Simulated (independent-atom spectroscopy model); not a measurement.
Simulated survey. Each area is atoms × Dirac-Hartree-Slater cross section × dipole angular factor (unpolarised light) × TPP-2M mean free path, with flat transmission and tabulated elemental binding energies, so there are no chemical shifts. The TPP-2M gap parameter is set to 0, which shortens the paths if the solid is an insulator. Listed are full shells bound by more than 14 eV, with kinetic energy above 150 eV and area above 1 % of the strongest (a doublet is listed only if both partners pass the cuts on binding and kinetic energy, and then whole if its stronger partner passes 1 %); Auger lines and the 2s levels of N, O and F are left out, and shallow levels are bands in real solids. Conditions: photon energy 1253.6 eV, 60° between source and analyser; density 12.227 g/cm³.

**Question.** Which composition gives this spectrum?

```tsv
binding energy (eV)	relative intensity
14.2	66.6
15.9	52.3
29.9	8.7
38.0	3.9
41.7	29.2
43.2	13.9
46.3	7.1
64.2	4.2
75.0	6.6
141.2	34.7
146.2	17.8
204.7	15.7
211.5	100.0
220.0	67.7
280.0	93.8
284.2	64.4
380.7	46.6
438.2	17.7
461.5	64.6
483.3	31.5
538.0	14.9
586.1	21.7
```

In this model the signal per atom, relative to the largest, is 1.00 for the peak at 211.5, 0.347 for the peak at 141.2, 0.938 for the peak at 280.0.

A. Hf₂As₂Ru
B. HfAsRu
C. Hf₂AsRu
D. Hf₂AsRu₂

**Answer.** B. Assignments: 14.2 Hf 4f7/2, 15.9 Hf 4f5/2, 29.9 Hf 5p3/2, 38.0 Hf 5p1/2, 41.7 As 3d, 43.2 Ru 4p3/2, 46.3 Ru 4p1/2, 64.2 Hf 5s, 75.0 Ru 4s, 141.2 As 3p3/2, 146.2 As 3p1/2, 204.7 As 3s, 211.5 Hf 4d5/2, 220.0 Hf 4d3/2, 280.0 Ru 3d5/2, 284.2 Ru 3d3/2, 380.7 Hf 4p3/2, 438.2 Hf 4p1/2, 461.5 Ru 3p3/2, 483.3 Ru 3p1/2, 538.0 Hf 4s, 586.1 Ru 3s. Intensity over signal per atom gives Hf 100.0/1.00 ≈ 100, As 34.7/0.347 ≈ 100, Ru 93.8/0.938 ≈ 100, in the ratio 1 : 1 : 1.
